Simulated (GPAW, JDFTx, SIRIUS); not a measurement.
## One calculation of TaRu, 3 ways

```
Ta Ru
1.0
     1.65412   -2.34161    0.00000
     1.65412    2.34161    0.00000
     0.00000    0.00000    4.16242
Ta Ru
1 1
Direct
  0.50000 0.50000 0.50000
  0.00000 0.00000 0.00000
```

The cell comes from a database or a generator and needn't be the stable form of this composition.

Alike in all runs: task single point; functional PBEsol; k mesh 10 × 10 × 7; occupations fermi-dirac, width 0.05 eV; no spin polarisation; no spin-orbit coupling. Pressure is positive in compression and, in plane waves, holds the error of the finite cutoff.

```
                                        program and potentials  plane-wave cutoff (eV)  notes  pressure (GPa)
JDFTx, PseudoDojo-SR-PBEsol-0.4.1-standard with smoothed tails                    1143      -           -8.60
             GPAW, PAW data sets generated for this functional                     600      -           -8.60
SIRIUS, PseudoDojo 0.4.1 PBEsol standard (scalar relativistic)                    1152      -           -8.60
```

All agree on the pressure.

The functional is the same throughout but for its coding, so the spread measures potentials, basis and numerics; runs on potential files found faulty are left out.

Wall-clock times with 2 atoms in the input: PBEsol single point in GPAW, 96 s on one thread of Arm Neoverse V1. Each time covers all that its run computed. The hosts were shared with other jobs, which can slow a run.
